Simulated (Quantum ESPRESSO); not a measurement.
# Cu3Pd (Pm-3m) in Quantum ESPRESSO: a series of runs

Runs on Cu3Pd. Level: PBEsol. Tasks: relaxation of cell and atoms.

Everything below comes from runs of Quantum ESPRESSO 7.5. Logs are shortened: lines on timing, memory, paths and dates and some standing lists are left out, and cuts for length are marked.

## (1) The crystal as given

The structure is cubic, space group Pm-3m (No. 221). Conventional cell: a = 3.690 Å, b = 3.690 Å, c = 3.690 Å, α = 90.00°, β = 90.00°, γ = 90.00°. Around Pd (site symmetry m-3m) lie 12 Cu at 2.61 Å. Cu (site symmetry 4/mmm) has 4 Pd at 2.61 Å and 8 Cu at 2.61 Å as nearest neighbours.

## (2) Relaxation of cell and atoms, PBEsol, target pressure 10 GPa, at which the enthalpy is minimised

pw.in

```
&CONTROL
  calculation = 'vc-relax'
  prefix = 'pwscf'
  outdir = './tmp'
  pseudo_dir = './pseudo'
  tprnfor = .true.
  tstress = .true.
  disk_io = 'low'
  nstep = 40
  forc_conv_thr = 0.0004
  etot_conv_thr = 1d-05
/
&SYSTEM
  ibrav = 0
  nat = 4
  ntyp = 2
  ecutwfc = 64
  ecutrho = 515
  nbnd = 48
  occupations = 'smearing'
  smearing = 'fd'
  degauss = 0.00367493
/
&ELECTRONS
  conv_thr = 8d-10
  electron_maxstep = 120
  mixing_beta = 0.5
/
&IONS
  ion_dynamics = 'bfgs'
/
&CELL
  cell_dynamics = 'bfgs'
  press = 100
  press_conv_thr = 0.3
/
ATOMIC_SPECIES
Pd   106.4200 pd_pbesol_v1.4.uspp.F.UPF
Cu    63.5460 cu_pbesol_v1.2.uspp.F.UPF
CELL_PARAMETERS bohr
   6.9730893999    0.0000000000    0.0000000000
   0.0000000000    6.9730893999    0.0000000000
   0.0000000000    0.0000000000    6.9730893999
ATOMIC_POSITIONS bohr
Pd     0.0000000000    0.0000000000    0.0000000000
Cu     3.4865446999    3.4865446999    0.0000000000
Cu     3.4865446999    0.0000000000    3.4865446999
Cu     0.0000000000    3.4865446999    3.4865446999
K_POINTS automatic
7 7 7 0 0 0
```

Potentials or basis: GBRV 1.5 PBEsol.

Run with:

```console
$ OMP_NUM_THREADS=1 mpirun -n 2 pw.x -nk 2 -in pw.in > pw.out
```

pw.out:

```text
This program is part of the open-source Quantum ESPRESSO suite
     for quantum simulation of materials; please cite
[... 6 lines left out ...]
     using ibrav=0 with symmetry is DISCOURAGED, use correct ibrav instead

     K-points division:     npool     =       2
     Subspace diagonalization in iterative solution of the eigenvalue problem:
     a serial algorithm will be used

     G-vector sticks info
     --------------------
     sticks:   dense  smooth     PW     G-vecs:    dense   smooth      PW
     Sum        2001     989    293                67043    23583    3743

     Using Slab Decomposition

     bravais-lattice index     =            0
     lattice parameter (alat)  =       6.9731  a.u.
     unit-cell volume          =     339.0593 (a.u.)^3
     number of atoms/cell      =            4
     number of atomic types    =            2
     number of electrons       =        73.00
     number of Kohn-Sham states=           48
     kinetic-energy cutoff     =      64.0000  Ry
     charge density cutoff     =     515.0000  Ry
     scf convergence threshold =      8.0E-10
     mixing beta               =       0.5000
     number of iterations used =            8  plain     mixing
     energy convergence thresh.=      1.0E-05
     force convergence thresh. =      4.0E-04
     press convergence thresh. =      3.0E-01
     Exchange-correlation= SLA  PW   PSX  PSC
                           (   1   4  10   8   0   0   0)
     nstep                     =           40

     celldm(1)=   6.973089  celldm(2)=   0.000000  celldm(3)=   0.000000
     celldm(4)=   0.000000  celldm(5)=   0.000000  celldm(6)=   0.000000

     crystal axes: (cart. coord. in units of alat)
               a(1) = (   1.000000   0.000000   0.000000 )
               a(2) = (   0.000000   1.000000   0.000000 )
               a(3) = (   0.000000   0.000000   1.000000 )

     reciprocal axes: (cart. coord. in units 2 pi/alat)
               b(1) = (  1.000000  0.000000  0.000000 )
               b(2) = (  0.000000  1.000000  0.000000 )
               b(3) = (  0.000000  0.000000  1.000000 )

     PseudoPot. # 1 for Pd read from file:
     pd_pbesol_v1.4.uspp.F.UPF
     Pseudo is Ultrasoft + core correction, Zval = 16.0
     Generated by new atomic code, or converted to UPF format
     Using radial grid of  887 points,  6 beta functions with:
                l(1) =   0
                l(2) =   0
                l(3) =   1
                l(4) =   1
                l(5) =   2
                l(6) =   2
     Q(r) pseudized with  8 coefficients,  rinner =    1.130   1.130   1.130
                                                       1.130   1.130

     PseudoPot. # 2 for Cu read from file:
     cu_pbesol_v1.2.uspp.F.UPF
     Pseudo is Ultrasoft + core correction, Zval = 19.0
     Generated by new atomic code, or converted to UPF format
     Using radial grid of  867 points,  6 beta functions with:
                l(1) =   0
                l(2) =   0
                l(3) =   1
                l(4) =   1
                l(5) =   2
                l(6) =   2
[... 1366 lines left out ...]
     The G-vectors are recalculated for the final unit cell
     Results may differ from those at the preceding step.

     G-vector sticks info
     --------------------
     sticks:   dense  smooth     PW     G-vecs:    dense   smooth      PW
     Sum        1893     949    277                62093    21823    3431

     Using Slab Decomposition

     bravais-lattice index     =            0
     lattice parameter (alat)  =       6.9731  a.u.
     unit-cell volume          =     314.2459 (a.u.)^3
     number of atoms/cell      =            4
     number of atomic types    =            2
     number of electrons       =        73.00
     number of Kohn-Sham states=           48
     kinetic-energy cutoff     =      64.0000  Ry
     charge density cutoff     =     515.0000  Ry
     scf convergence threshold =      8.0E-12
     mixing beta               =       0.5000
     number of iterations used =            8  plain     mixing
     press convergence thresh. =      3.0E-01
     Exchange-correlation= SLA  PW   PSX  PSC
                           (   1   4  10   8   0   0   0)

     celldm(1)=   6.973089  celldm(2)=   0.000000  celldm(3)=   0.000000
     celldm(4)=   0.000000  celldm(5)=   0.000000  celldm(6)=   0.000000

     crystal axes: (cart. coord. in units of alat)
               a(1) = (   0.974985   0.000000   0.000000 )
               a(2) = (   0.000000   0.974985   0.000000 )
               a(3) = (   0.000000   0.000000   0.974985 )

     reciprocal axes: (cart. coord. in units 2 pi/alat)
               b(1) = (  1.025657  0.000000  0.000000 )
               b(2) = (  0.000000  1.025657  0.000000 )
               b(3) = (  0.000000  0.000000  1.025657 )

     PseudoPot. # 1 for Pd read from file:
     pd_pbesol_v1.4.uspp.F.UPF
     Pseudo is Ultrasoft + core correction, Zval = 16.0
     Generated by new atomic code, or converted to UPF format
     Using radial grid of  887 points,  6 beta functions with:
                l(1) =   0
                l(2) =   0
                l(3) =   1
                l(4) =   1
                l(5) =   2
                l(6) =   2
     Q(r) pseudized with  8 coefficients,  rinner =    1.130   1.130   1.130
                                                       1.130   1.130

     PseudoPot. # 2 for Cu read from file:
     cu_pbesol_v1.2.uspp.F.UPF
     Pseudo is Ultrasoft + core correction, Zval = 19.0
     Generated by new atomic code, or converted to UPF format
     Using radial grid of  867 points,  6 beta functions with:
                l(1) =   0
                l(2) =   0
                l(3) =   1
                l(4) =   1
                l(5) =   2
                l(6) =   2
     Q(r) pseudized with  8 coefficients,  rinner =    1.150   1.150   1.150
                                                       1.150   1.150

     atomic species   valence    mass     pseudopotential
     Pd               16.00   106.42000     Pd( 1.00)
     Cu               19.00    63.54600     Cu( 1.00)

     48 Sym. Ops., with inversion, found

   Cartesian axes

     site n.     atom                  positions (alat units)
         1        Pd     tau(   1) = (   0.0000000   0.0000000   0.0000000  )
         2        Cu     tau(   2) = (   0.4874925   0.4874925   0.0000000  )
         3        Cu     tau(   3) = (   0.4874925   0.0000000   0.4874925  )
         4        Cu     tau(   4) = (   0.0000000   0.4874925   0.4874925  )

     number of k points=    20  Fermi-Dirac smearing, width (Ry)=  0.0037
                       cart. coord. in units 2pi/alat
        k(    1) = (   0.0000000   0.0000000   0.0000000), wk =   0.0058309
        k(    2) = (   0.0000000   0.0000000   0.1465224), wk =   0.0349854
        k(    3) = (   0.0000000   0.0000000   0.2930448), wk =   0.0349854
        k(    4) = (   0.0000000   0.0000000   0.4395672), wk =   0.0349854
        k(    5) = (   0.0000000   0.1465224   0.1465224), wk =   0.0699708
        k(    6) = (   0.0000000   0.1465224   0.2930448), wk =   0.1399417
[... 12 lines left out ...]
        k(   19) = (   0.2930448   0.4395672   0.4395672), wk =   0.1399417
        k(   20) = (   0.4395672   0.4395672   0.4395672), wk =   0.0466472

     Dense  grid:    62093 G-vectors     FFT dimensions: (  50,  50,  50)

     Smooth grid:    21823 G-vectors     FFT dimensions: (  36,  36,  36)

     Initial potential from superposition of free atoms

     starting charge      69.5000, renormalised to      73.0000

     negative rho (up, down):  7.575E-02 0.000E+00
     Starting wfcs are   51 randomized atomic wfcs

     Self-consistent Calculation

     iteration #  1     ecut=    64.00 Ry     beta= 0.50
     Davidson diagonalization with overlap
     ethr =  1.00E-06,  avg # of iterations = 14.4
[... 348 lines left out ...]
     negative rho (up, down):  7.597E-02 0.000E+00
          total   stress  (Ry/bohr**3)                   (kbar)     P=      101.92
   0.00069285   0.00000000   0.00000000          101.92        0.00        0.00
   0.00000000   0.00069285   0.00000000            0.00      101.92        0.00
   0.00000000   0.00000000   0.00069285            0.00        0.00      101.92

=------------------------------------------------------------------------------=
   JOB DONE.
=------------------------------------------------------------------------------=
```

Run time: 2.2 min. Hardware: 2 MPI ranks of Arm Neoverse V2, shared host; peak memory 0.4 GiB.

Results:

| Quantity | Value |
| --- | --- |
| Free energy | -19173.2018 eV |
| Relaxed volume | 11.64 Å³/atom |
| Relaxed cell | a = 3.598 Å, b = 3.598 Å, c = 3.598 Å, α = 90.00°, β = 90.00°, γ = 90.00° |
| Space group after relaxing (to 0.05 Å) | Pm-3m (No. 221) |
| Energy change on relaxing (the enthalpy is what falls) | +13.4 meV/atom |
| Ionic steps | 4 |
| Pressure after relaxing | 10.2 GPa |
| Band gap on the k mesh | none (metal or under the smearing width) |

Step by step:
| step | energy change (eV) | largest force (eV/Å) | pressure (GPa) | volume (Å³) |
| --- | --- | --- | --- | --- |
| 1 | 0.0000 | 0.0000 | -4.27 | 50.24 |
| 2 | 0.0468 | 0.0000 | 9.46 | 46.68 |
| 3 | 0.0546 | 0.0000 | 10.09 | 46.55 |
| 4 | 0.0535 | 0.0000 | 9.99 | 46.57 |

Final structure:
```
CELL_PARAMETERS angstrom
3.59769 0.00000 0.00000
0.00000 3.59769 0.00000
0.00000 0.00000 3.59769
ATOMIC_POSITIONS crystal
Pd 0.00000 0.00000 0.00000
Cu 0.50000 0.50000 0.00000
Cu 0.50000 0.00000 0.50000
Cu 0.00000 0.50000 0.50000
```

## (3) Relaxation of cell and atoms, PBEsol, target pressure 20 GPa, at which the enthalpy is minimised

pw.in: that of step 2 with these lines changed.

```diff
@@ -33,3 +33,3 @@
   cell_dynamics = 'bfgs'
-  press = 100
+  press = 200
   press_conv_thr = 0.3
```

Potentials or basis: GBRV 1.5 PBEsol.

Run with:

```console
$ OMP_NUM_THREADS=1 mpirun -n 2 pw.x -nk 2 -in pw.in > pw.out
```

Run time: 2.5 min. Hardware: 2 MPI ranks of Arm Neoverse V2, shared host; peak memory 0.4 GiB.

The run converged. Its results:

| Quantity | Value |
| --- | --- |
| Free energy | -19173.0269 eV |
| Relaxed volume | 11.18 Å³/atom |
| Relaxed cell | a = 3.550 Å, b = 3.550 Å, c = 3.550 Å, α = 90.00°, β = 90.00°, γ = 90.00° |
| Space group after relaxing (to 0.05 Å) | Pm-3m (No. 221) |
| Energy change on relaxing (the enthalpy is what falls) | +55.9 meV/atom |
| Ionic steps | 5 |
| Pressure after relaxing | 20.3 GPa |
| Band gap on the k mesh | none (metal or under the smearing width) |

The path:
| step | energy change (eV) | largest force (eV/Å) | pressure (GPa) | volume (Å³) |
| --- | --- | --- | --- | --- |
| 1 | 0.0000 | 0.0000 | -4.27 | 50.24 |
| 2 | 0.2830 | 0.0000 | 22.81 | 44.28 |
| 3 | 0.2104 | 0.0000 | 19.35 | 44.83 |
| 4 | 0.2232 | 0.0000 | 19.99 | 44.73 |
| 5 | 0.2235 | 0.0000 | 19.99 | 44.73 |

Final structure:
```xyz
4
Lattice="3.5497 0.0000 0.0000 0.0000 3.5497 0.0000 0.0000 0.0000 3.5497" Properties=species:S:1:pos:R:3 pbc="T T T"
Pd    0.0000    0.0000    0.0000
Cu    1.7748    1.7748    0.0000
Cu    1.7748    0.0000    1.7748
Cu    0.0000    1.7748    1.7748
```

Levels at points of the mesh, in eV from the Fermi level:
```csv
k point,band 32,band 33,band 34,band 35,band 36,band 37,band 38,band 39,band 40,band 41
"(0.00, 0.00, 0.00)",-0.87,-0.87,-0.36,-0.36,-0.36,1.93,1.93,1.93,9.09,9.38
```

(Part 1 of 2 ends here.)
